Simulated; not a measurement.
## Li₂Se: energy along a strain

Li₂Se, Fm-3m, a = 6.005 Å (as given, not relaxed at this level: -0.3 GPa). The program: r2SCAN, PAW, 500 eV, Γ-centred 8×8×8 mesh on 3 atoms, Gaussian smearing 0.05 eV; no spin polarisation. Cell vectors (Å): 0.000 3.002 3.002; 3.002 0.000 3.002; 3.002 3.002 0.000. The cell is strained by x per cent times the pattern (1 1 0 0 0 0) in the order xx yy zz yz xz xy (engineering shears), with fractional coordinates held. y is the free energy over the start, V0 = 18.045 Å³/atom.

| x (%) | y (meV/atom) |
| --- | --- |
| -4.00 | 13.65 |
| -3.00 | 6.91 |
| -2.00 | 2.47 |
| -1.00 | 0.21 |
| 0.00 | 0.00 |
| 1.00 | 1.72 |
| 2.00 | 5.26 |
| 3.00 | 10.51 |
| 3.50 | 13.75 |
| 4.00 | ? |

**Question.** Fit y = c1 x + c2 x² + c3 x³ to the other rows, get the stiffness along the pattern, and predict the missing energy.

**Answer.** Least squares on the rows shown. y = 0.77647 x + 0.96849 x² − 0.019602 x³. The clamped-ion stiffness p·C·p = 2 × 9.685 eV × 160.2 / 18.045 Å³ = 172 GPa (second derivative at the start, which stands under stress). At x = 4.00 the fit asked for gives 17.35 meV/atom. The run gave 17.39 meV/atom, so the fit is 0.04 meV/atom too low, a small miss on the scale of the series.

Time and hardware: 10 of the runs behind this (r2SCAN single point; inputs of 3 atoms) needed 6 to 11 s of wall time each (median 9.2 s), on one thread of Arm Neoverse N1 or virtual AMD Turin (Zen 5). The hosts were shared, so the times are rough. The program was a development build.
